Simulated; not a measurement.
**InGaAs2 under pressure**

Method: DFT PBEsol, scalar-relativistic, plane waves, PAW. Run with 420 eV cutoff, 10×10×8 k-mesh, Gaussian smearing of 0.10 eV, no spin polarisation.

The relaxed crystal:

```xyz
4
Lattice="4.1441 0.0000 0.0000 0.0000 4.1441 0.0000 0.0000 0.0000 5.9040" Properties=species:S:1:pos:R:3 pbc="T T T"
In    0.0000    0.0000    2.9520
Ga    2.0721    2.0721    0.0000
As    2.0721    0.0000    4.5444
As    0.0000    2.0721    1.3596
```

Cell and atoms are relaxed at each pressure within the symmetry of the start, at zero temperature, so transitions that lower the symmetry aren't seen. The k-mesh given is that at zero pressure and may differ at others. a, b and c are the lengths of the cell vectors above. Gaps are Kohn–Sham gaps over the whole zone.

| P (GPa) | V (Å³/atom) | V/V0 | a (Å) | b (Å) | c (Å) |
| --- | --- | --- | --- | --- | --- |
| -2 | 26.25 | 1.036 | 4.193 | 4.193 | 5.972 |
| 0 | 25.35 | 1.000 | 4.144 | 4.144 | 5.904 |
| 2 | 24.58 | 0.970 | 4.101 | 4.101 | 5.847 |
| 5 | 23.64 | 0.932 | 4.046 | 4.046 | 5.775 |
| 10 | 22.41 | 0.884 | 3.973 | 3.973 | 5.679 |
| 20 | 20.67 | 0.815 | 3.864 | 3.864 | 5.539 |
| 40 | 18.48 | 0.729 | 3.705 | 3.705 | 5.385 |

What bulk modulus and pressure derivative fit these points?

A third-order Birch–Murnaghan fit gives B0 = 62 GPa and B0' = 4.5.

Which cell vector or vectors give way most up to 40 GPa?

a and b: the changes are a -10.6 %, b -10.6 %, c -8.8 %.

What does pressure do to the gap?

The gaps are metal at -2 GPa, metal at 0 GPa, metal at 2 GPa, 0.22 eV at 5 GPa, 0.52 eV at 10 GPa, 0.90 eV at 20 GPa, 0.53 eV at 40 GPa.

Run times: 11 of the runs behind this (inputs of 4 atoms) took 88 s to 8 min of wall time each (median 4.1 min), on one thread of AMD EPYC (Zen 3) or Arm Neoverse V1. Among them: PBEsol cell relaxation, 3.7 min. Launch command: `dft run input.yaml --threads 1 --pin off --max-ram 2560MiB --backend cpu --events-out ev --progress --plain --runs-dir out`. The hosts were shared, so the times are rough. The program was a development build.
